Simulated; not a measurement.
# Equation of state of Al

```cif
data_structure
_symmetry_space_group_name_H-M 'P 1'
_symmetry_Int_Tables_number 1
_cell_length_a 2.8560
_cell_length_b 2.8560
_cell_length_c 2.8560
_cell_angle_alpha 60.000
_cell_angle_beta 60.000
_cell_angle_gamma 60.000
_cell_volume 16.47
loop_
_atom_site_label
_atom_site_type_symbol
_atom_site_fract_x
_atom_site_fract_y
_atom_site_fract_z
_atom_site_occupancy
Al1 Al 0.00000 0.00000 0.00000 1
```

The runs use the primitive cell with vectors (0.000, 2.019, 2.019), (2.019, 0.000, 2.019), (2.019, 2.019, 0.000) Å, to which the k mesh refers.

The cell is the one relaxed in the Materials Project (mp-134), not relaxed further here; entries there can be hypothetical.

Methods: DFT, r2SCAN, all-electron LAPW, scalar-relativistic; DFT, r2SCAN, PAW with the program's default frozen-core files, scalar-relativistic.

For LAPW: a Γ-centred 15×15×15 k mesh, Fermi–Dirac smearing of 0.03 eV, basis error target 0.25 meV/atom, no spin polarisation. PAW takes a cutoff of 500 eV at this cell (files made with PBE, cores remade for this functional). The runs share mesh, smearing and spin set-up. Plane-wave (PAW) pressures include the program's estimate of the Pulay term.

The cell above is scaled evenly, with fractional coordinates and shape held.

(1) Estimate the equilibrium volume and bulk modulus that all-electron LAPW gives for this fixed shape.

Results:

(1) V0 = 15.95 Å³/atom, B0 = 94 GPa, B0′ = 4.6, from a third-order Birch–Murnaghan fit to these pressures:
| V/V(cell) | V (Å³/atom) | P, LAPW (GPa) | P, PAW (GPa) |
| --- | --- | --- | --- |
| 0.9405 | 15.492 | 2.89 | 2.77 |
| 0.9800 | 16.142 | -1.12 | -1.23 |
| 1.0000 | 16.472 | -2.82 | -2.94 |
| 1.0200 | 16.801 | -4.33 | -4.45 |
| 1.0600 | 17.460 | -6.88 | -6.99 |

Cost: 10 timed runs behind this took 6.4 to 18 s of wall time each (median 12 s), on one thread (processor not recorded). Launch command: `dft run input.yaml --threads 1 --pin off --max-ram 2048MiB --backend cpu --events-out ev --progress --plain --runs-dir out`. The program was a development build.
